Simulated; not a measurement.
## Rb3SiF7 — 87Rb nuclear quadrupole resonance

Cell: a computed structure from the Materials Project (it need not be an observed phase), taken as it stands.

Space group P4/mbm (No. 127); a = 7.8929, c = 5.7895 Å.

| site | Wyckoff | site symmetry | x | y | z |
| --- | --- | --- | --- | --- | --- |
| Rb1 | 4h | m.2m | 0.1935 | 0.6935 | 0.5000 |
| Rb5 | 2a | 4/m.. | 0.5000 | 0.5000 | 0.0000 |
| Si | 2d | m.mm | 0.0000 | 0.5000 | 0.0000 |
| F9 | 8k | ..m | 0.3929 | 0.8929 | 0.7911 |
| F17 | 2b | 4/m.. | 0.0000 | 0.0000 | 0.5000 |
| F19 | 4g | m.2m | 0.8479 | 0.3479 | 0.0000 |

One atom of each set is listed.

Computed with an electronic-structure code: DFT, PBE, plane waves and PAW, scalar-relativistic, 420 eV cutoff, Γ-centred 3×3×4 k-points, Fermi–Dirac smearing 0.02 eV.

87Rb: I = 3/2, Q = 133.5 mb (year-2017 value). Static lattice, zero field.

(1) At which frequencies do the 87Rb NQR lines lie?

(2) And for Rb-85 (I = 5/2, Q = 276.0 mb) on Rb5?

## Answers

(1) For I = 3/2 there is one line, ν = (|C_Q|/2)(1 + η²/3)^½.

```tsv
site	atoms	V_zz (10²¹ V/m²)	C_Q (MHz)	η	line frequencies (MHz)
Rb1	4	-0.98	-3.17	0.79	1.74
Rb5	2	-2.67	-8.63	0.00	4.32
```

(2) C_Q scales with Q to -17.8 MHz, with lines at 2.68, 5.35 MHz.

An axis of threefold or higher order runs through Rb5, so V_zz lies along it and η is zero.

The largest force is 0.3 eV/Å, so the atoms aren't at the calculated equilibrium and relaxing them would move these values. Without spin–orbit coupling (the program notes it for Rb) the gradients can shift by some per cent, and by up to a factor of two, as the program warns.

Cost: a run of the calculation behind this (22 atoms in its input) took 29 s on one thread of Intel Xeon Platinum 8488C (Sapphire Rapids). The command was `dft run input.yaml --threads 1 --pin off --max-ram 2560MiB --backend cpu --events-out ev --progress --plain --runs-dir out`. The host was shared, and the program was a development build.
